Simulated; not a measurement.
**Computed properties of LiBr**

```xyz
2
Lattice="0.0000 2.7227 2.7227 2.7227 0.0000 2.7227 2.7227 2.7227 0.0000" Properties=species:S:1:pos:R:3 pbc="T T T"
Li    0.0000    0.0000    0.0000
Br    2.7227    2.7227    2.7227
```

Atoms are numbered in the order listed.

Conventional cell: a = 5.445 Å, b = 5.445 Å, c = 5.445 Å, α = 90.00°, β = 90.00°, γ = 90.00°. Li (atom 1) is surrounded by 6 Br at 2.72 Å. Around Br (atom 2) lie 6 Li at 2.72 Å.

The cell is the one relaxed in the Materials Project (mp-23259), not relaxed further here; entries there can be hypothetical.

Methods: DFT, r2SCAN, all-electron LAPW, scalar-relativistic; DFT, r2SCAN, PAW with the program's default frozen-core files, scalar-relativistic.

For LAPW: a Γ-centred 10×10×10 k mesh, Fermi–Dirac smearing of 0.03 eV, basis error target 0.5 meV/atom, no spin polarisation. PAW takes a cutoff of 500 eV at this cell (files made with PBE, cores remade for this functional). The runs share mesh, smearing and spin set-up. Values come from LAPW unless marked.

```
Band gap        : 5.97 eV, direct at Γ
Volume per atom : 136.2 bohr³
```

(1) Predict this quantity. Bader charges (from the PAW run).

(2) Predict this quantity. Löwdin charges (with 0.06 e of the cell spilling out of the atomic basis, so their sizes and signs hang on that basis).

(3) Give the computed value. Pressure at this cell.

Results:

(1) Li1 +0.91, Br2 -0.91 e.

(2) Li1 0.66, Br2 -0.61 e.

(3) 0.54 GPa.

Timing: of two timed runs behind this (inputs of 2 atoms), the shorter took 11 s of wall time and the longer 13 s, on one thread of Arm Neoverse V2. Launch command: `dft run input.yaml --threads 1 --pin off --max-ram 2048MiB --backend cpu --events-out ev --progress --plain --runs-dir out`. The hosts were shared with other jobs. The program was a development build.
